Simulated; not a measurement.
# SiS2: further runs on the relaxed cell

The task here is to estimate one member of a computed series from the others.

Computed with an electronic-structure code (DFT PBEsol, scalar-relativistic, plane waves, PAW, unless a step's input says otherwise).

1 further run of the same task is left out (set aside as unsound or not needed).

## The system as given

Symmetry: I-42d, No. 122, tetragonal system. Conventional cell: a = 5.500 Å, b = 5.500 Å, c = 8.608 Å, α = 90.00°, β = 90.00°, γ = 90.00°. Around Si (site symmetry -4) lie 4 S at 2.14 Å. Around S (site symmetry 2) lie 2 Si at 2.14 Å.

Coordinates:

```cif
data_structure
_symmetry_space_group_name_H-M 'I-42d'
_symmetry_Int_Tables_number 122
_cell_length_a 5.5001
_cell_length_b 5.5001
_cell_length_c 8.6084
_cell_angle_alpha 90.000
_cell_angle_beta 90.000
_cell_angle_gamma 90.000
_cell_volume 260.41
loop_
_atom_site_label
_atom_site_type_symbol
_atom_site_symmetry_multiplicity
_atom_site_Wyckoff_symbol
_atom_site_fract_x
_atom_site_fract_y
_atom_site_fract_z
_atom_site_occupancy
Si1 Si 4 a 0.00000 0.00000 0.00000 1
S1 S 8 d 0.22529 0.25000 0.12500 1
```

This cell was relaxed beforehand with the same method: volume 21.70 Å³/atom, gap on the mesh 2.90 eV.

Set-up of the first run:

input.yaml reads:

```yaml
crystal:
  lattice:
    - [-2.7500257146, 2.7500257146, 4.3041955807]
    - [2.7500257146, -2.7500257146, 4.3041955807]
    - [2.7500257146, 2.7500257146, -4.3041955807]
  atoms:
    - { symbol: Si, position: [0.0, 0.0, 0.0] }
    - { symbol: Si, position: [0.75, 0.25, 0.5] }
    - { symbol: S, position: [0.375, 0.3502909783, 0.4752909783] }
    - { symbol: S, position: [0.6497090217, 0.125, 0.0247090217] }
    - { symbol: S, position: [0.875, 0.8997090217, 0.5247090217] }
    - { symbol: S, position: [0.1002909783, 0.625, 0.9752909783] }
basis:
  ecutwfc: 420
kpoints:
  mp_grid: { grid: [6, 6, 6] }
  band_path:
    path:
      - [[0.0, 0.0, 0.0], [0.0, 0.0, 0.5], [0.25, 0.25, 0.25], [0.0, 0.5, 0.0], [0.0, 0.0, 0.0], [0.5, 0.5, -0.5], [0.35205388, 0.64794612, -0.35205388]]
      - [[-0.35205388, 0.35205388, 0.35205388], [0.0, 0.0, 0.0]]
      - [[0.0, 0.0, 0.5], [-0.20410776, 0.20410776, 0.5]]
      - [[0.5, 0.5, -0.20410776], [0.5, 0.5, -0.5]]
    npoints: 14
hamiltonian:
  xc: pbesol
scf:
  occupations: { method: gaussian, width: 0.02 }
  n_extra_bands: 15
output:
  forces: true
  stress: true
  eigenvalues: true
  populations: true
  dos: { projected: true, de: 0.02, nscf_kmesh: { grid: [9, 9, 9] } }
  bader: true
  write_density: true
  write_potential: true
  elf: true
  volumetric_format: npy
```

Command:

```console
> dft run input.yaml --threads 1 --pin off --max-ram 2560MiB --backend cpu --events-out ev --progress --plain --runs-dir out
```

Among the steps run: Static run: bands, density of states and charges; Band edges anywhere in the zone; Levels beside the edges; Point at V/V0 = 0.97; Point at V/V0 = 1.03; Point at V/V0 = 0.94; Volume × 1.06.

One table of the session follows, with a row left open; its other results are not shown here.

It belongs to the step «Energy against volume». 

```
volume (Å³/atom)  energy above the lowest point (meV/atom)  pressure (GPa)  gap on the mesh (eV)
          20.399                                       7.0            1.82                  2.55
          21.050                                         ?               ?                     ?
          21.701                                       0.0            0.01                  2.90
          22.352                                       1.5           -0.72                  3.04
          23.003                                       5.6           -1.31                  3.17
```

Q: Estimate the row for volume (Å³/atom) = 21.050 from the others.

Worked estimate for «energy above the lowest point (meV/atom)». A straight line through the neighbours (20.399, 7.0) and (21.701, 0.0) gives 7.0 + (0.0 − 7.0) × (21.050 − 20.399) / (21.701 − 20.399) = 3.5; a parabola fitted to 3 rows on both sides gives 1.8.

The run gave: energy above the lowest point (meV/atom): 1.7; pressure (GPa): 0.89; gap on the mesh (eV): 2.75. In «energy above the lowest point (meV/atom)» the line misses by +1.8 and the parabola by +0.1.
